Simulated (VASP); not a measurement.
ZrSeS:

```
Zr Se S
1.0
     3.75002    0.00000    0.00000
    -1.87501    3.24762    0.00000
     0.00000    0.00000    6.23482
Zr Se S
1 1 1
Direct
  0.00000 0.00000 0.01251
  0.66667 0.33333 0.75338
  0.33333 0.66667 0.23411
```

The cell comes from a database or a generator and needn't be the stable form of this composition.

- Program: VASP 6.6.1
- Task: single point
- Functional: PBE
- Potentials or basis: VASP PAW PBE potentials, release 64 (Zr_sv, Se, S)
- Cutoff: 520 eV
- k mesh: 8 × 8 × 5
- Occupations: fermi-dirac, width 0.05 eV
- Spin: no spin polarisation

On this cell: pressure 0.5 GPa; largest force 0.147 eV/Å; band gap on the k mesh 0.71 eV, indirect (least direct gap 1.27 eV).

The same run follows on a disturbed copy (atoms moved at random, drawn with an rms of 0.05 Å):

```
Zr Se S
1.0
     3.75002    0.00000    0.00000
    -1.87501    3.24762    0.00000
     0.00000    0.00000    6.23482
Zr Se S
1 1 1
Direct
  0.99001 0.97891 0.01503
  0.66344 0.33596 0.75687
  0.34047 0.66314 0.23098
```

Problem. What does the disturbed cell give?

Solution. The energy moves by +6.7 meV/atom; pressure 1.7 GPa; largest force 0.438 eV/Å; band gap on the k mesh 0.73 eV, indirect (least direct gap 1.28 eV).

Forces on the atoms (eV/Å):
```
Zr   0.093  0.228 -0.060
Se   0.136 -0.147 -0.305
S   -0.229 -0.081  0.365
```

Stress tensor (GPa, compression positive):
```
 1.16  0.42 -1.10
 0.42  1.10  0.26
-1.10  0.26  2.73
```

Caveats: an odd mesh through Γ misses points on the zone boundary, where band edges often lie; this functional lacks dispersion, which binds the layers, so the pressure and a relaxed spacing across them are unreliable (some runs).

Of two timed runs behind this (PBE single point; inputs of 3 atoms), the shorter needed 48 s of wall time and the longer 3.2 min, on one MPI rank of Intel Xeon Platinum 8488C (Sapphire Rapids). Launch command: `mpirun -np 1 vasp_std > vasp.out`. The hosts were shared with other jobs.
